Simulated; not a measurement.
## Te: the effect of functional

The system is Te.

```
Te
1.0
     4.45400    0.00000    0.00000
    -2.22700    3.85728    0.00000
     0.00000    0.00000    5.92400
Te
3
Direct
  0.73100 0.73100 0.00000
  0.00000 0.26900 0.66667
  0.26900 0.00000 0.33333
```

Alike in all runs:

```yaml
Program: an electronic-structure code
Task: band structure
Potentials_or_basis: all-electron LAPW, scalar-relativistic
Basis_error_allowed: 0.002 eV/atom
k_mesh: 7 × 7 × 5
Occupations: fermi-dirac, width 0.05 eV
Spin: no spin polarisation
```

Q: One run gave: pressure -0.9 GPa; largest force 0.10 eV/Å. Which functional did it use?
A. r2SCAN
B. PBEsol
C. LDA

A: B.

| functional | cutoff | pressure (GPa) | largest force (eV/Å) |
| --- | --- | --- | --- |
| LDA | 216 eV (chosen from the basis error) | -1.9 | 0.05 |
| PBEsol | 215 eV (chosen from the basis error) | -0.9 | 0.10 |
| r2SCAN | 215 eV (chosen from the basis error) | 0.9 | 0.10 |

Runs at the PBE level aren't shown here.

Wall times with 3 atoms in the input: PBEsol band structure, 41 s; LDA band structure, 45 s; r2SCAN band structure, 53 s. They ran on 2 threads of AMD EPYC 7R43 (Zen 3). Each time covers all that its run computed. The hosts were shared, so the times are rough. The program was a development build.
